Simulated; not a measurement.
# SiO2 (P3_121): reference runs

How does SiO2 come out in PBE? The cell is run as given and disturbed.

Everything below comes from runs of the program. Logs are shortened: lines on timing, memory, paths and dates and some standing lists are left out, and cuts for length are marked.

## 1. The structure

It takes space group P3_121 (No. 152, trigonal). The conventional cell has a = 4.915 Å, b = 4.915 Å, c = 5.431 Å, α = 90.00°, β = 90.00°, γ = 120.00°. Si (site symmetry 2) has 4 O at 1.61 to 1.62 Å as nearest neighbours. O (site symmetry 1) has 2 Si at 1.61 to 1.62 Å as nearest neighbours.

The cell comes from a database or a generator and needn't be the stable form of this composition.

## 2. Single point, PBE

Contents of input.yaml:

```yaml
crystal:
  lattice:
    - [4.9149661767, 0.0, 0.0]
    - [-2.4574830884, 4.2564855678, 0.0]
    - [0.0, 0.0, 5.43130114]
  atoms:
    - { symbol: Si, position: [0.46891141, 0.0, 0.3333333333] }
    - { symbol: Si, position: [0.0, 0.46891141, 0.6666666667] }
    - { symbol: Si, position: [0.53108859, 0.53108859, 0.0] }
    - { symbol: O, position: [0.85582882, 0.58660571, 0.8817756867] }
    - { symbol: O, position: [0.73077689, 0.14417118, 0.5484423533] }
    - { symbol: O, position: [0.41339429, 0.26922311, 0.21510902] }
    - { symbol: O, position: [0.14417118, 0.73077689, 0.4515576467] }
    - { symbol: O, position: [0.58660571, 0.85582882, 0.1182243133] }
    - { symbol: O, position: [0.26922311, 0.41339429, 0.78489098] }
kpoints:
  mp_grid: { grid: [6, 6, 5] }
scf:
  occupations: { method: fermi_dirac, width: 0.05 }
hamiltonian:
  xc: pbe
  pseudopotentials: { kind: all_electron, lapw: { basis_error: 0.001 } }
output:
  forces: true
  stress: true
  eigenvalues: true
  populations: true
```

Potentials or basis: all-electron LAPW, scalar-relativistic.

Started as:

```sh
> dft run input.yaml --threads 8 --pin off --max-ram 24576MiB --backend cpu --events-out ev --progress --plain --runs-dir out
```

What it wrote:

```text
Warning: RAYON_NUM_THREADS=8 ignored (pool sized by the plan → 8); use --threads N
Si: projections on atomic orbitals take those of the free atom 1s2 2s2 2p6 3s2 3p2, of charge +0.00 (hamiltonian.pseudopotentials.projection_atoms)
O: projections on atomic orbitals take those of the free atom 1s2 2s2 2p4, of charge +0.00 (hamiltonian.pseudopotentials.projection_atoms)
LAPW: plane waves up to 12.064 Å⁻¹, error target 1.0e-3 eV per atom; small_component_spin mean_spin; O in spheres of 0.777 Å, 8 of its electrons in bands, Dirac shells []; Si in spheres of 0.835 Å, 12 of its electrons in bands, Dirac shells [] (how accurate: hamiltonian.pseudopotentials.lapw.basis_error, Limitations)
Engine: dft, x86_64-unknown-linux-gnu
Pseudopotentials: kind: all_electron
Pseudopotential: Si, LAPW, valence charge 12, lapw/all_electron/scalar/gaussian/Si, Koelling and Harmon's equation, gaussian nucleus
Pseudopotential: O, LAPW, valence charge 8, lapw/all_electron/scalar/gaussian/O, Koelling and Harmon's equation, gaussian nucleus
Functional definition: PBE
  parameter kappa = 0.804
  parameter beta = 0.06672455060314922
  exchange = pbe_x(kappa = kappa, mu = beta*pi^2/3)
  correlation = pbe_c(beta = beta)
Crystal: 9 atoms, lattice volume = 113.625 Å³
Basis set: ecut = 554.4861385231277 eV, 3357 PW (Γ), exchange–correlation at level 2
Bands: 51, of which v1, the nominal top of the filled ones, is band 42 counted from 1 (41 counted from 0)
Symmetry: 6 space group operations
Space group: P3121 (ITA 152), of the structure as read, at distance tolerance 4.8e-5 Å
k-points: 27 of 180 (time reversal used)
Non-local potential: Si, projectors of the file, none
Non-local potential: O, projectors of the file, none
Initial density: superposition of atomic densities (chi_scale 0.1, normalization cell, long waves kept (reshape's long-wave potential 0.06 eV rms))
Initial wavefunctions: plane waves of lowest kinetic energy (no species holds an atomic orbital)
Functional: x = pbe(κ = 0.804, μ = 0.2195149727645171), c = pbe(β = 0.06672455060314922)
iter 1 solved again at ethr=2.54e-2 eV; its pass at ethr=1.00e-1 eV (dr2=2.13e1 eV) is discarded
SCF iter   1: F=—  HF=-35986.594416 eV  |F-HF|=—  |Δ(HF+E_count)|=         —  Δρ=1.42e-1  dr2=2.13e1  ethr=2.54e-2  ⟨swp⟩=2.2  Hψ=9834  notcnv=0
preconditioner: auto → Resta (q_TF=auto, 2.594 Å⁻¹)  ε∞=2.7  [insulator: Δε(μ)=7.937 eV  Ē_g=18.632 eV  σ=0.050 eV  W_gap=1.00  n_scr=28 (ndim 8)  ℏωp=24.1 eV  f_vac=0.112  D(μ)=0.00/eV (n_scr^D=0)  ε∞_Penn≈2.7]
iter 2 solved again at ethr=8.47e-4 eV; its pass at ethr=2.54e-2 eV (dr2=7.11e-1 eV) is discarded
SCF iter   2: F=—  HF=-35977.286740 eV  |F-HF|=—  |Δ(HF+E_count)|=    9.31e0  Δρ=3.25e-2  dr2=7.10e-1  ethr=8.47e-4  ⟨swp⟩=2.1  Hψ=7420  notcnv=0
SCF iter   3: F=—  HF=-35977.166454 eV  |F-HF|=—  |Δ(HF+E_count)|=         —  Δρ=2.35e-2  dr2=5.85e-1  ethr=8.45e-4  ⟨swp⟩=2.0  Hψ=4185  notcnv=0
the basis was enlarged: its passes take 3.0 MiB over the memory plan, 8 of 8 planned eigensolver slots
SCF iter   4: F=—  HF=-35977.175056 eV  |F-HF|=—  |Δ(HF+E_count)|=   8.60e-3  Δρ=5.07e-3  dr2=2.38e-2  ethr=6.96e-4  ⟨swp⟩=2.0  Hψ=4185  notcnv=0
SCF iter   5: F=—  HF=-35977.185277 eV  |F-HF|=—  |Δ(HF+E_count)|=   1.02e-2  Δρ=8.43e-4  dr2=9.83e-4  ethr=2.83e-5  ⟨swp⟩=3.0  Hψ=4262  notcnv=0
SCF iter   6: F=—  HF=-35977.186197 eV  |F-HF|=—  |Δ(HF+E_count)|=   9.20e-4  Δρ=1.30e-4  dr2=2.64e-5  ethr=1.17e-6  ⟨swp⟩=3.0  Hψ=4426  notcnv=0
SCF iter   7: F=—  HF=-35977.186215 eV  |F-HF|=—  |Δ(HF+E_count)|=   1.83e-5  Δρ=2.50e-5  dr2=6.91e-7  ethr=3.14e-8  ⟨swp⟩=3.0  Hψ=4425  notcnv=0
SCF iter   8: F=-35977.186218 eV  HF=-35977.186218 eV  |F-HF|=1.37e-7  |Δ(HF+E_count)|=   2.95e-6  Δρ=7.13e-6  dr2=6.40e-8  ethr=8.23e-10  ⟨swp⟩=3.0  Hψ=4486  notcnv=0
SCF 1 converged in 8 iterations: F = -35977.186218 eV  dr2 = 6.40e-8
SCF converged after 8 iterations
Free energy (F): -35977.186218 eV
Harris-Foulkes:  -35977.186218 eV  (|F-HF|=1.37e-7)
Internal energy: -35977.186218 eV  (E = F + TS)
E sigma→0 (E₀):  -35977.186218 eV
Fermi energy:    6.248649 eV
--- Per-component energies (eV) ---
  E_band       = -8480.792365
  E_kinetic    = 36033.833481
  E_xc         = -3115.850908
  E_electrostatic = -68895.168791  (all electrons and nuclei)
  E_smearing   = -0.000000  (= −TS)
  E_closure    = 0.000000  (closes the sum)
  E_atoms      = -35905.991669  (free atoms, spherical and without spin; not in F)
  Σ components = -35977.186218   (vs F -35977.186218, Δ=0.00e0)
  Basis errors (estimates in eV, not in F): energy 5.5e-4 per atom: plane waves 5.1e-4 (3.2e-4 summed), levels above the bands 1.4e-76, relativity 3.8e-8, radial functions 3.6e-5, core shells 1.0e-10; eigenvalues (radial functions only) 7.6e-6; not estimated: angular momenta, meshes, grids; target (lapw.basis_error) 1.0e-3; muffin-tin radii O 0.777 Å, Si 0.835 Å
--- Forces (eV/Å), atoms counted from 1 ---
  atom   1  Si     0.02202572     0.00000000     0.00000000
  atom   2  Si    -0.01101286     0.01907484     0.00000000
  atom   3  Si    -0.01101286    -0.01907484    -0.00000000
  atom   4  O      0.10159188     0.22696381     0.13860936
  atom   5  O      0.14576049    -0.20146305     0.13860936
  atom   6  O     -0.24735237    -0.02550076     0.13860936
  atom   7  O     -0.24735237     0.02550076    -0.13860936
  atom   8  O      0.14576049     0.20146305    -0.13860936
  atom   9  O      0.10159188    -0.22696381    -0.13860936
  max |Σ_I F_I| component: 2.78e-17 eV/Å
--- Stress (GPa, compression-positive) ---
        5.567596      -0.000000       0.000000
       -0.000000       5.567596      -0.000000
        0.000000      -0.000000       5.364594
  P = ⅓ Tr σ = 5.4999 GPa (54.999 kbar)
--- Band table (eV; the first three rows and the last of 27) ---
  k-point 0: bands = ["-500.2386", "-500.2386", "-500.2386", "-500.2386", "-500.2386", "-500.2386", "-128.9842", "-128.9841", "-128.9841", "-85.0535", "-85.0535", "-85.0533", "-85.0391", "-85.0391", "-85.0386", "-85.0370", "-85.0361", "-85.0361", "-16.1927", "-14.6806", "-14.6806", "-14.0283", "-14.0018", "-14.0018", "-5.0139", "-5.0139", "-2.2067", "-2.1624", "-1.9946", "-1.9946", "0.2685", "0.2685", "0.5198", "0.7507", "1.7216", "1.7216", "1.7473", "2.1854", "2.1854", "2.4938", "2.8844", "2.8844", "9.1412", "12.4659", "12.4659", "12.9333", "12.9333", "14.1296", "14.8253", "15.3821", "15.7840"]
  k-point 1: bands = ["-500.2386", "-500.2386", "-500.2386", "-500.2386", "-500.2386", "-500.2386", "-128.9842", "-128.9841", "-128.9841", "-85.0536", "-85.0535", "-85.0533", "-85.0392", "-85.0390", "-85.0386", "-85.0369", "-85.0363", "-85.0359", "-16.1152", "-15.1209", "-14.3051", "-14.0277", "-14.0134", "-13.9890", "-5.6753", "-4.1974", "-2.3618", "-2.2334", "-2.2014", "-1.6947", "0.1834", "0.4569", "0.5697", "0.8834", "1.5369", "1.6460", "1.7106", "1.8228", "2.1675", "2.5935", "2.9243", "3.0665", "9.5345", "12.2905", "12.4989", "12.5516", "13.2616", "14.0975", "14.3795", "15.4274", "15.4717"]
  k-point 2: bands = ["-500.2386", "-500.2386", "-500.2386", "-500.2386", "-500.2386", "-500.2386", "-128.9842", "-128.9842", "-128.9841", "-85.0536", "-85.0534", "-85.0533", "-85.0393", "-85.0388", "-85.0387", "-85.0368", "-85.0366", "-85.0358", "-15.8909", "-15.5451", "-14.0844", "-14.0256", "-14.0213", "-13.9804", "-6.0477", "-3.3869", "-2.7444", "-2.3509", "-2.3237", "-1.4586", "0.3364", "0.5543", "0.6055", "1.1015", "1.2966", "1.3703", "1.5014", "1.6806", "2.0187", "2.8371", "3.0600", "3.0755", "10.5107", "11.6557", "12.2710", "12.5597", "13.2687", "13.7447", "14.5980", "14.9769", "14.9778"]
  k-point 26: bands = ["-500.2386", "-500.2386", "-500.2386", "-500.2386", "-500.2386", "-500.2386", "-128.9842", "-128.9841", "-128.9841", "-85.0535", "-85.0535", "-85.0534", "-85.0391", "-85.0390", "-85.0388", "-85.0366", "-85.0363", "-85.0362", "-15.6036", "-15.0910", "-14.8755", "-14.1169", "-14.0770", "-14.0477", "-4.7038", "-4.2196", "-3.3193", "-2.0154", "-1.7744", "-1.7514", "-0.0554", "0.3840", "0.4088", "1.2233", "1.2528", "1.2901", "2.1202", "2.1212", "2.2933", "2.5180", "2.5631", "2.7563", "12.0884", "12.7560", "12.9240", "13.2261", "13.3617", "13.4262", "14.1664", "14.2782", "14.7765"]
--- Löwdin populations: 9 sites ---
  site symbol       q [e]
     0     Si     12.1952
     1     Si     12.1952
     2     Si     12.1952
     3      O      8.7955
     4      O      8.7955
     5      O      8.7955
     6      O      8.7955
     7      O      8.7955
     8      O      8.7955
  spilling = 0.007128 (of n_electrons = 90.000000)
```

populations.tsv:

```text
# site	symbol	l	j	q
# orbitals = lowdin
# n_electrons = 90.000000
# spilling = 0.007128
# projection_atom_Si: 1s2 2s2 2p6 3s2 3p2
# projection_atom_O: 1s2 2s2 2p4
0	Si	0_1S	-	1.999822
0	Si	0_2S	-	1.984011
0	Si	0_3S	-	0.662299
0	Si	1_2P	-	5.993958
0	Si	1_3P	-	1.555097
1	Si	0_1S	-	1.999822
1	Si	0_2S	-	1.984011
1	Si	0_3S	-	0.662299
1	Si	1_2P	-	5.993958
1	Si	1_3P	-	1.555097
2	Si	0_1S	-	1.999822
2	Si	0_2S	-	1.984011
2	Si	0_3S	-	0.662299
2	Si	1_2P	-	5.993958
2	Si	1_3P	-	1.555097
3	O	0_1S	-	1.996138
3	O	0_2S	-	1.603624
3	O	1_2P	-	5.195720
4	O	0_1S	-	1.996138
4	O	0_2S	-	1.603624
4	O	1_2P	-	5.195720
5	O	0_1S	-	1.996138
5	O	0_2S	-	1.603624
5	O	1_2P	-	5.195720
6	O	0_1S	-	1.996138
6	O	0_2S	-	1.603624
6	O	1_2P	-	5.195720
7	O	0_1S	-	1.996138
7	O	0_2S	-	1.603624
7	O	1_2P	-	5.195720
8	O	0_1S	-	1.996138
8	O	0_2S	-	1.603624
8	O	1_2P	-	5.195720
```

Run time: 29 s. Hardware: 8 threads of Intel Xeon Platinum 8259CL at 2.50GHz (Skylake/Cascade Lake), shared host; peak memory 1.4 GiB.

What came out:

```
Free energy            : -35977.1862 eV
Pressure               : 5.5 GPa
Largest force          : 0.285 eV/Å
Band gap on the k mesh : 5.96 eV, indirect (least direct gap 6.26 eV)
Loewdin charges        : Si +1.80; O -0.80 e
```

Forces on the atoms (eV/Å):
```
Si   0.022  0.000  0.000
Si  -0.011  0.019  0.000
Si  -0.011 -0.019  0.000
O    0.102  0.227  0.139
O    0.146 -0.201  0.139
O   -0.247 -0.026  0.139
O   -0.247  0.026 -0.139
O    0.146  0.201 -0.139
O    0.102 -0.227 -0.139
```

Stress tensor (GPa, compression positive):
```
5.57 0.00 0.00
0.00 5.57 0.00
0.00 0.00 5.36
```

Caveat: the atomic charges don't sum to the cell's charge; an odd mesh through Γ misses points on the zone boundary, where band edges often lie.

[end of part 1 of 2]
